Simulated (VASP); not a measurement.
Crystal: Zr.

```
CELL_PARAMETERS angstrom
-1.81000 1.81000 1.81000
1.81000 -1.81000 1.81000
1.81000 1.81000 -1.81000
ATOMIC_POSITIONS crystal
Zr 0.00000 0.00000 0.00000
```

This isn't the form of Zr at room conditions, which is hcp.

Base run:

| Property | Result |
| --- | --- |
| Program | VASP 6.6.1 |
| Functional | RPBE |
| Potentials or basis | VASP PAW PBE potentials, release 64 (Zr_sv) |
| Cutoff | 520 eV |
| k mesh | 10 × 10 × 10 |
| Occupations | fermi-dirac, width 0.05 eV |
| Spin | no spin polarisation |

Its results: pressure -1.2 GPa.

Task: The run is repeated on the same cell with these changes: functional from RPBE to LAK. What comes out?

Result: Pressure 3.3 GPa.

Caveats: the PAW data sets were made with another functional, which shifts forces and pressure a little.

Time and hardware: of two timed runs behind this, the shorter took 13 s of wall time and the longer 36 s, on one MPI rank of Intel Xeon 6975P-C (Granite Rapids) or Intel Xeon Platinum 8488C (Sapphire Rapids). The hosts were shared with other jobs.
